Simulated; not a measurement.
# Cu3Pd (Pm-3m): convergence with wavefunction cutoff

Aim: find how far wavefunction cutoff must go before the results for Cu3Pd settle, at r2SCAN. This setting moves, with any that are tied to it; all else stays.

All numbers are computed with an electronic-structure code; they aren't measurements. Logs are shortened: lines on timing, memory, paths and dates and some standing lists are left out, and cuts for length are marked.

## Step 1: The crystal as given

The structure is cubic, space group Pm-3m (No. 221). The conventional cell has a = 3.690 Å, b = 3.690 Å, c = 3.690 Å, α = 90.00°, β = 90.00°, γ = 90.00°. Pd (site symmetry m-3m) is surrounded by 12 Cu at 2.61 Å. Cu (site symmetry 4/mmm) is surrounded by 4 Pd at 2.61 Å and 8 Cu at 2.61 Å.

## Step 2: With wavefunction cutoff 400 eV

File input.yaml:

```yaml
crystal:
  lattice:
    - [3.69, 0.0, 0.0]
    - [0.0, 3.69, 0.0]
    - [0.0, 0.0, 3.69]
  atoms:
    - { symbol: Pd, position: [0.0, 0.0, 0.0] }
    - { symbol: Cu, position: [0.5, 0.5, 0.0] }
    - { symbol: Cu, position: [0.5, 0.0, 0.5] }
    - { symbol: Cu, position: [0.0, 0.5, 0.5] }
hamiltonian:
  xc: r2scan
  pseudopotentials: { kind: nc, source: spms }
kpoints:
  mp_grid: { grid: [6, 6, 6] }
scf:
  occupations: { method: gaussian, width: 0.1 }
output:
  forces: true
  stress: true
  eigenvalues: true
basis:
  ecutwfc: "400 eV"
```

Potentials or basis: SPMS NC.

On the command line:

```bash
> dft run input.yaml --threads 2 --pin off --max-ram 5632MiB --backend cpu --events-out ev --progress --plain --runs-dir out
```

Wall time 2.7 s (2 threads of Arm Neoverse V2, shared host); peak memory 0.3 GiB.

Results:

- Free energy: -18331.8534 eV
- Pressure: -47.9 GPa
- Band gap on the k mesh: none (metal or under the smearing width)

## Step 3: With wavefunction cutoff 500 eV

input.yaml: that of step 2 with these lines changed.

```diff
@@ -22,2 +22,2 @@
 basis:
-  ecutwfc: "400 eV"
+  ecutwfc: "500 eV"
```

Potentials or basis: SPMS NC.

On the command line:

```bash
> dft run input.yaml --threads 2 --pin off --max-ram 5632MiB --backend cpu --events-out ev --progress --plain --runs-dir out
```

Run time: 2.9 s. Hardware: 2 threads of Arm Neoverse V2, shared host; peak memory 0.33 GiB.

What came out:

* Free energy: -18534.0214 eV
* Pressure: -9.5 GPa
* Band gap on the k mesh: none (metal or under the smearing width)

## Step 4: With wavefunction cutoff 600 eV

input.yaml: that of step 3 with these lines changed.

```diff
@@ -22,2 +22,2 @@
 basis:
-  ecutwfc: "500 eV"
+  ecutwfc: "600 eV"
```

On the command line:

```bash
> dft run input.yaml --threads 2 --pin off --max-ram 5632MiB --backend cpu --events-out ev --progress --plain --runs-dir out
```

Run time: 3.2 s. Hardware: 2 threads of Arm Neoverse V2, shared host; peak memory 0.37 GiB.

Results:

- Free energy: -18606.0947 eV
- Pressure: -14.1 GPa
- Band gap on the k mesh: none (metal or under the smearing width)

## Step 5: With wavefunction cutoff 700 eV

input.yaml: that of step 4 with these lines changed.

```diff
@@ -22,2 +22,2 @@
 basis:
-  ecutwfc: "600 eV"
+  ecutwfc: "700 eV"
```

On the command line:

```bash
> dft run input.yaml --threads 2 --pin off --max-ram 5632MiB --backend cpu --events-out ev --progress --plain --runs-dir out
```

Run time: 4.2 s. Hardware: 2 threads of Arm Neoverse V2, shared host; peak memory 0.42 GiB.

Results:

* Free energy: -18627.3506 eV
* Pressure: -2.7 GPa
* Band gap on the k mesh: none (metal or under the smearing width)

## Step 6: With wavefunction cutoff 850 eV

input.yaml: that of step 5 with these lines changed.

```diff
@@ -22,2 +22,2 @@
 basis:
-  ecutwfc: "700 eV"
+  ecutwfc: "850 eV"
```

Potentials or basis: SPMS NC.

On the command line:

```bash
> dft run input.yaml --threads 2 --pin off --max-ram 5632MiB --backend cpu --events-out ev --progress --plain --runs-dir out
```

Run time: 5.8 s. Hardware: 2 threads of Arm Neoverse V2, shared host; peak memory 0.48 GiB.

It converged, with:

```
Free energy            : -18632.5531 eV
Pressure               : -3.5 GPa
Band gap on the k mesh : none (metal or under the smearing width)
```

## Step 7: With wavefunction cutoff 1000 eV

input.yaml: that of step 6 with these lines changed.

```diff
@@ -22,2 +22,2 @@
 basis:
-  ecutwfc: "850 eV"
+  ecutwfc: "1000 eV"
```

On the command line:

```bash
> dft run input.yaml --threads 2 --pin off --max-ram 5632MiB --backend cpu --events-out ev --progress --plain --runs-dir out
```

Wall time 7.9 s (2 threads of Arm Neoverse V2, shared host); peak memory 0.56 GiB.

Results (log left out):

| Item | Value |
| --- | --- |
| Free energy | -18632.7672 eV |
| Pressure | -3.3 GPa |
| Band gap on the k mesh | none (metal or under the smearing width) |

## Step 8: With wavefunction cutoff 1200 eV

input.yaml: that of step 7 with these lines changed.

```diff
@@ -22,2 +22,2 @@
 basis:
-  ecutwfc: "1000 eV"
+  ecutwfc: "1200 eV"
```

On the command line:

```bash
> dft run input.yaml --threads 2 --pin off --max-ram 5632MiB --backend cpu --events-out ev --progress --plain --runs-dir out
```

Wall time 9.8 s (2 threads of Arm Neoverse V2, shared host); peak memory 0.69 GiB.

Results (log left out):

```
Free energy            : -18632.7694 eV
Pressure               : -3.3 GPa
Band gap on the k mesh : none (metal or under the smearing width)
```

## Step 9: With wavefunction cutoff 1400 eV

input.yaml: that of step 8 with these lines changed.

```diff
@@ -22,2 +22,2 @@
 basis:
-  ecutwfc: "1200 eV"
+  ecutwfc: "1400 eV"
```

Potentials or basis: SPMS NC.

On the command line:

```bash
> dft run input.yaml --threads 2 --pin off --max-ram 5632MiB --backend cpu --events-out ev --progress --plain --runs-dir out
```

Run time: 11 s. Hardware: 2 threads of Arm Neoverse V2, shared host; peak memory 0.79 GiB.

The run converged. Its results:

```
Free energy            : -18632.7706 eV
Pressure               : -3.3 GPa
Band gap on the k mesh : none (metal or under the smearing width)
```

## Step 10: With wavefunction cutoff 1700 eV

input.yaml: that of step 9 with these lines changed.

```diff
@@ -22,2 +22,2 @@
 basis:
-  ecutwfc: "1400 eV"
+  ecutwfc: "1700 eV"
```

Potentials or basis: SPMS NC.

On the command line:

```bash
> dft run input.yaml --threads 2 --pin off --max-ram 5632MiB --backend cpu --events-out ev --progress --plain --runs-dir out
```

Log:

```text
Warning: hamiltonian.xc reads the kinetic-energy density τ on the library's norm-conserving files, and those of Pd, Cu were made for PBE. This build holds files of Pd, Cu that were made for r²SCAN, which a deck under this functional can read where it names no table (hamiltonian.pseudopotentials.accuracy or source), types no xc_functional and has no exact exchange, max_exx_coeff or level of output.embedding that keeps them out. To compare such runs, type hamiltonian.pseudopotentials: {kind: paw, frozen_core: stored} on both or, where PAW refuses one, {kind: nc, accuracy: standard}
Warning: RAYON_NUM_THREADS=2 ignored (pool sized by the plan → 2); use --threads N
Engine: dft, aarch64-unknown-linux-gnu
Pseudopotentials: kind: nc
Pseudopotential: Pd, nc, valence charge 18, recommended cutoff 653.073269903712 eV (normal), Pd.nc.paw
Pseudopotential: Cu, nc, valence charge 19, recommended cutoff 952.3985186095799 eV (normal), Cu.nc.paw
Functional definition: r2SCAN
  parameter k0 = 0.174
  parameter k1 = 0.065
  parameter a1 = 4.9479
  exchange = r2scan_x(k0 = k0, k1 = k1, a1 = a1)
  correlation = r2scan_c
Crystal: 4 atoms, lattice volume = 50.243 Å³
Basis set: ecut = 1700 eV, 8025 PW (Γ), exchange–correlation on 200×200×200 points (64 copies of the dense FFT grid, shifted against one another)
Bands: 45, of which v1, the nominal top of the filled ones, is band 38 counted from 1 (37 counted from 0)
Symmetry: 48 space group operations
Space group: Pm-3m (ITA 221), of the structure as read, at distance tolerance 3.7e-5 Å
k-points: 20 of 216
Non-local potential: Pd, projectors of the file, l = 0: 2, l = 1: 2, l = 2: 2
Non-local potential: Cu, projectors of the file, l = 0: 2, l = 1: 2, l = 2: 2
Initial density: superposition of atomic densities (chi_scale 0.1, normalization cell, long waves kept (reshape's long-wave potential 0.00 eV rms))
Initial wavefunctions: pseudopotential atomic-orbital guess
Functional: x = r2scan, c = r2scan; τ floored in thin density (d = 2e-4 eV/Å³)
SCF iter   1: F=—  HF=-18636.786808 eV  |F-HF|=—  |Δ(HF+E_count)|=         —  Δρ=2.03e-1  dr2=2.80e1  dr2_τ=1.28e1  ethr=3.10e-3  ⟨swp⟩=6.3  Hψ=3082  notcnv=0  defer=5
preconditioner: auto → Kerker (q_TF=auto, 2.917 Å⁻¹)  [metal: Δε(μ)=0.049 eV  Ē_g=10.018 eV  σ=0.100 eV  W_gap=0.27  n_scr=18 (ndim 8)  ℏωp=34.4 eV  f_vac=0.000  D(μ)=2.10/eV (n_scr^D=18)]
SCF iter   2: F=—  HF=-18632.785025 eV  |F-HF|=—  |Δ(HF+E_count)|=    4.00e0  Δρ=6.33e-2  dr2=1.31e0  dr2_τ=1.65e1  ethr=3.10e-3  ⟨swp⟩=3.0  Hψ=1969  notcnv=0  defer=37
preconditioner: auto → Resta (q_TF=auto, 2.917 Å⁻¹)  ε∞=13.0  [insulator: Δε(μ)=0.186 eV  Ē_g=9.926 eV  σ=0.100 eV  W_gap=0.56  n_scr=18 (ndim 8)  ℏωp=34.4 eV  f_vac=0.000  D(μ)=1.97/eV (n_scr^D=18)  ε∞_Penn≈13.0]
SCF iter   3: F=—  HF=-18632.711384 eV  |F-HF|=—  |Δ(HF+E_count)|=   7.36e-2  Δρ=2.60e-2  dr2=2.20e-1  dr2_τ=1.60e0  ethr=1.75e-3  ⟨swp⟩=2.2  Hψ=1229  notcnv=0  defer=28
automatic band count: iteration 3 solves 44 bands in place of 45: the levels show a gap, and the empty bands left out lie too high to hold charge; the band table lists the bands solved (type scf.n_extra_bands for more)
SCF iter   4: F=—  HF=-18632.765806 eV  |F-HF|=—  |Δ(HF+E_count)|=   5.44e-2  Δρ=1.55e-2  dr2=1.20e-1  dr2_τ=1.13e-1  ethr=2.94e-4  ⟨swp⟩=5.5  Hψ=1923  notcnv=0  defer=27
automatic band count: iteration 4 solves 45 bands in place of 44: the levels no longer show a gap clear of their residuals, so the SCF keeps every band
SCF iter   5: F=—  HF=-18632.769965 eV  |F-HF|=—  |Δ(HF+E_count)|=   4.16e-3  Δρ=4.31e-3  dr2=1.39e-2  dr2_τ=7.82e-3  ethr=1.60e-4  ⟨swp⟩=2.2  Hψ=1427  notcnv=0  defer=37
SCF iter   6: F=—  HF=-18632.772679 eV  |F-HF|=—  |Δ(HF+E_count)|=   2.71e-3  Δρ=8.37e-4  dr2=2.88e-4  dr2_τ=4.46e-4  ethr=1.86e-5  ⟨swp⟩=2.0  Hψ=1285  notcnv=0  defer=37
SCF iter   7: F=—  HF=-18632.772907 eV  |F-HF|=—  |Δ(HF+E_count)|=   2.28e-4  Δρ=2.09e-4  dr2=2.31e-5  dr2_τ=5.25e-6  ethr=3.84e-7  ⟨swp⟩=2.0  Hψ=1279  notcnv=0  defer=37
SCF iter   8: F=—  HF=-18632.772156 eV  |F-HF|=—  |Δ(HF+E_count)|=   7.50e-4  Δρ=5.35e-5  dr2=9.84e-7  dr2_τ=1.62e-6  ethr=3.08e-8  ⟨swp⟩=2.0  Hψ=1358  notcnv=0  defer=37
SCF iter   9: F=—  HF=-18632.772158 eV  |F-HF|=—  |Δ(HF+E_count)|=   1.63e-6  Δρ=2.12e-5  dr2=2.11e-7  dr2_τ=5.97e-7  ethr=1.33e-10  ⟨swp⟩=10.8  Hψ=4507  notcnv=0
SCF iter  10: F=-18632.772158 eV  HF=-18632.772158 eV  |F-HF|=6.04e-9  |Δ(HF+E_count)|=   6.06e-8  Δρ=3.29e-6  dr2=3.89e-9  dr2_τ=9.08e-9  ethr=1.33e-10  ⟨swp⟩=4.8  Hψ=3140  notcnv=0
SCF 1 converged in 10 iterations: F = -18632.772158 eV  dr2 = 3.89e-9
SCF converged after 10 iterations
Free energy (F): -18632.772158 eV
Harris-Foulkes:  -18632.772158 eV  (|F-HF|=6.04e-9)
Internal energy: -18632.761874 eV  (E = F + TS)
E sigma→0 (E₀):  -18632.767016 eV
Entropy (-TS):   -0.010283 eV (-2.571 meV/atom)
Fermi energy:    18.322320 eV
--- Per-component energies (eV) ---
  E_band       = -1231.936227
  E_kinetic    = 7600.634113
  E_local      = -11284.628693  (includes V_loc(G=0)·N_el)
  E_nonlocal   = -4858.029574
  E_hartree    = 4909.255085
  E_xc         = -2416.588710
  E_vxc        = -2713.679800  (∫ρ·V_xc dr)
  E_vtau       = 205.259254  (kinetic-family band-sum trace: ∫τ·v_τ [+ j·A + Jᵃ·Aᵃ] dr)
  E_ewald      = -12583.404094
  E_smearing   = -0.010283  (= −TS)
  E_closure    = 0.000000  (closes the sum)
  Σ components = -18632.772158   (vs F -18632.772158, Δ=0.00e0)
--- Forces (eV/Å), atoms counted from 1 ---
  atom   1  Pd    -0.00000000     0.00000000    -0.00000000
  atom   2  Cu     0.00000000     0.00000000     0.00000000
  atom   3  Cu     0.00000000    -0.00000000    -0.00000000
  atom   4  Cu     0.00000000     0.00000000    -0.00000000
  max |Σ_I F_I| component: 7.79e-28 eV/Å
--- Stress (GPa, compression-positive) ---
       -3.253417       0.000000       0.000000
        0.000000      -3.253417       0.000000
        0.000000       0.000000      -3.253417
  P = ⅓ Tr σ = -3.2534 GPa (-32.534 kbar)
--- Band table (eV; the first three rows and the last of 20) ---
  k-point 0: bands = ["-98.5559", "-98.5458", "-98.5458", "-69.1448", "-53.8631", "-53.8631", "-53.8631", "-53.8097", "-53.8097", "-53.8097", "-53.7992", "-53.7992", "-53.7992", "-33.5020", "-33.5020", "-33.5020", "9.3364", "13.0077", "13.0077", "13.7609", "13.7609", "13.7609", "13.8891", "15.5579", "15.5579", "15.5579", "16.4697", "16.4697", "16.9567", "17.0912", "17.0912", "17.0912", "17.4433", "17.4433", "17.8913", "17.8913", "17.8913", "20.5206", "20.5206", "20.5206", "26.8803", "26.9722", "26.9722", "31.1625", "31.1625"]
  k-point 1: bands = ["-98.5553", "-98.5464", "-98.5458", "-69.1448", "-53.8612", "-53.8612", "-53.8597", "-53.8103", "-53.8103", "-53.8098", "-53.8028", "-53.8005", "-53.8005", "-33.5040", "-33.5020", "-33.5020", "9.6865", "13.1333", "13.1694", "13.8616", "13.8804", "13.8804", "13.9912", "15.4434", "15.6478", "15.6478", "16.3740", "16.5029", "16.7159", "16.7159", "16.8638", "17.0914", "17.2570", "17.3451", "17.4220", "17.4220", "17.8846", "19.0193", "21.4940", "21.4940", "26.9254", "26.9735", "29.0893", "30.4371", "30.5139"]
  k-point 2: bands = ["-98.5538", "-98.5480", "-98.5458", "-69.1447", "-53.8571", "-53.8571", "-53.8511", "-53.8122", "-53.8122", "-53.8116", "-53.8100", "-53.8026", "-53.8026", "-33.5081", "-33.5020", "-33.5020", "10.6850", "13.1125", "13.5495", "14.1274", "14.2330", "14.2330", "14.3070", "15.1492", "15.8175", "15.8175", "15.9194", "15.9194", "16.1364", "16.5340", "16.5814", "16.6334", "16.8602", "16.8602", "17.0918", "17.1660", "17.2087", "17.8722", "23.4252", "23.4252", "26.8100", "27.1706", "28.2336", "28.2336", "29.4190"]
  k-point 19: bands = ["-98.5492", "-98.5492", "-98.5492", "-69.1442", "-53.8933", "-53.8386", "-53.8386", "-53.8386", "-53.8206", "-53.8206", "-53.7896", "-53.7896", "-53.7896", "-33.5078", "-33.5078", "-33.5078", "12.8524", "12.8524", "12.8524", "13.8837", "15.3328", "15.3328", "15.5042", "15.5042", "15.5042", "15.5935", "15.5935", "15.5935", "16.9626", "16.9626", "16.9626", "17.3956", "17.3956", "17.3956", "17.5201", "17.5374", "17.5374", "18.2034", "18.2034", "18.2034", "23.4150", "23.4150", "23.4150", "24.0019", "38.9722"]
```

It took 15 s on 2 threads of Arm Neoverse V2, shared host; peak memory 0.89 GiB.

Results:

* Free energy: -18632.7722 eV
* Pressure: -3.3 GPa
* Band gap on the k mesh: none (metal or under the smearing width)

## Step 11: Summary

| wavefunction cutoff | energy less the tightest run, at zero smearing (meV/atom) | pressure (GPa) | SCF cycles | CPU time (s) | peak memory (GiB) |
| --- | --- | --- | --- | --- | --- |
| 400 eV | 75228.73 | -47.87 | 11 | 5.3 | 0.3 |
| 500 eV | 24686.82 | -9.45 | 10 | 5.6 | 0.33 |
| 600 eV | 6669.28 | -14.09 | 10 | 6.3 | 0.37 |
| 700 eV | 1355.39 | -2.72 | 10 | 8.3 | 0.42 |
| 850 eV | 54.76 | -3.47 | 10 | 11 | 0.48 |
| 1000 eV | 1.23 | -3.25 | 10 | 16 | 0.56 |
| 1200 eV | 0.69 | -3.25 | 10 | 19 | 0.69 |
| 1400 eV | 0.39 | -3.26 | 10 | 22 | 0.79 |
| 1700 eV | 0.00 | -3.25 | 10 | 30 | 0.89 |

Against the tightest run, the energy stays within 1 meV/atom from 1200 eV on; the pressure stays within 0.1 GPa from 1000 eV on. The tightest run that finished is the yardstick and may itself not be fully converged.

Caveats: the meta-GGA runs on potentials made for a GGA; the potentials were made for another functional, which shifts forces and pressure.
